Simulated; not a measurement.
# NbN: the cost of one run

Program: an electronic-structure code. Level of theory: DFT PBE, scalar-relativistic, plane waves, PAW. These are calculated values, not measurements.

16 further runs of the same task are left out: 16 set aside as unsound or not needed.

### Step 1. Starting point

Symmetry: P6_3/mmc, No. 194, hexagonal system. The conventional cell has a = 2.983 Å, b = 2.983 Å, c = 5.569 Å, α = 90.00°, β = 90.00°, γ = 120.00°. Nb (site symmetry -6m2) is surrounded by 6 N at 2.21 Å. N (site symmetry -3m) is surrounded by 6 Nb at 2.21 Å.

Coordinates:

```
Nb N
1.0
     2.98332    0.00000    0.00000
    -1.49166    2.58363    0.00000
     0.00000    0.00000    5.56852
Nb N
2 2
Direct
  0.33333 0.66667 0.25000
  0.66667 0.33333 0.75000
  0.00000 0.00000 0.00000
  0.00000 0.00000 0.50000
```

It is the result of an earlier relaxation at this level (volume 10.73 Å³/atom; gap on the mesh: none (metal)).

### Step 2. Plan of the line

The energy is mapped over volume and the cell's shape.

- volume per atom: 7 values from 9.44 to 12.02 Å³
- c/a of the conventional cell: 7 values from 1.655 to 2.106

Nothing else is relaxed (symmetry fixes all fractional coordinates). Energies count from the relaxed crystal. Points are written as (first, second).

### Step 3. The run at (9.44 Å³, 2.023)

Input file input.yaml:

```yaml
crystal:
  lattice:
    - [2.7833135558, 0.0, 0.0]
    - [-1.3916567779, 2.410420246, 0.0]
    - [0.0, 0.0, 5.6300866607]
  atoms:
    - { symbol: Nb, position: [0.3333333333, 0.6666666667, 0.25] }
    - { symbol: Nb, position: [0.6666666667, 0.3333333333, 0.75] }
    - { symbol: "N", position: [0.0, 0.0, 0.0] }
    - { symbol: "N", position: [0.0, 0.0, 0.5] }
basis:
  ecutwfc: 520.0
kpoints:
  mp_grid: { grid: [18, 18, 8] }
hamiltonian:
  xc: pbe
  pseudopotentials: { kind: paw, paw: { folder: soft_1 } }
scf:
  occupations: { method: gaussian, width: 0.15 }
output:
  forces: true
  stress: true
  eigenvalues: true
```

On the command line:

```
dft run input.yaml --threads 2 --pin off --max-ram 4096MiB --backend cpu --events-out ev --progress --plain --runs-dir out
```

Q: Estimate wall time and peak memory on 2 threads of Arm Neoverse N1, shared host.

About 10 s, with a peak of 0.43 GiB.
